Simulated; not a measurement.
Runs of the program on TaS2. The structure is hexagonal, space group P6_3/mmc (No. 194). Conventional cell: a = 3.339 Å, b = 3.339 Å, c = 12.551 Å, α = 90.00°, β = 90.00°, γ = 120.00°. Around Ta (site symmetry -6m2) lie 6 S at 2.47 Å. S (site symmetry 3m) is surrounded by 3 Ta at 2.47 Å. The cell is a database's computed one.

| task | level | spin | k mesh | cutoff (eV) | points for each segment of the path | mesh quality | gap on the mesh (eV) | pressure (GPa) | V0 of scaled cells (Å³/atom) | B0 (GPa) | largest force (eV/Å) |
| --- | --- | --- | --- | --- | --- | --- | --- | --- | --- | --- | --- |
| equation of state | LDA | SOC, no magnetisation | 9 × 9 × 3 | 420 | - | not flagged | - | - | 19.33 | 140 | - |
| equation of state | PBEsol | SOC, no magnetisation | 9 × 9 × 3 | 420 | - | not flagged | - | - | 19.74 | (a) | - |
| single point | PBE0 | off | 5 × 5 × 2 | 420 | - | coarse | none | -1.4 | - | - | 0.23 |
| band structure | r2SCAN | off | 9 × 9 × 3 | 500 | 14 | not flagged | none | -0.1 | - | - | 0.01 |
| band structure | SVWN5 | off | 9 × 9 × 3 | 420 | 14 | not flagged | none | (b) | - | - | 0.28 |

Alike in all rows: potentials or basis built-in PAW; cell as given; smearing fermi-dirac 0.05 eV.

Fill in the values left out.

(a) 133; (b) -5.5.

Caveats: some runs use coarse meshes; the PAW data sets come from PBE, with cores solved anew for the run's functional, which leaves a small shift of forces and pressure (some runs); the cell was scaled at fixed shape and fractional positions, which overstates the stiffness of a crystal with free parameters, most of all of layers and chains (some runs); this functional lacks dispersion, which binds the layers, so the pressure and a relaxed spacing across them are unreliable (some runs); spin-orbit coupling is left out, which moves the levels of the heavy elements (some runs); the thresholds are loose for stress (some runs).

A k mesh can miss the band edges, and rows without SOC leave out spin-orbit coupling on Ta.

A gap of «none» marks a metal or a gap under the smearing width.

Runs at the PBE level aren't shown here.

Wall times with 6 atoms in the input: SVWN5 band structure, 9.9 s; r2SCAN band structure, 22 s; PBE0 single point, 33 s; LDA equation of state with spin-orbit coupling, 2.5 min; PBEsol equation of state with spin-orbit coupling, 2.5 min. They ran on 2 threads of Arm Neoverse V1. This isn't a like-for-like benchmark. The hosts were shared, so the times are rough. The program was a development build.
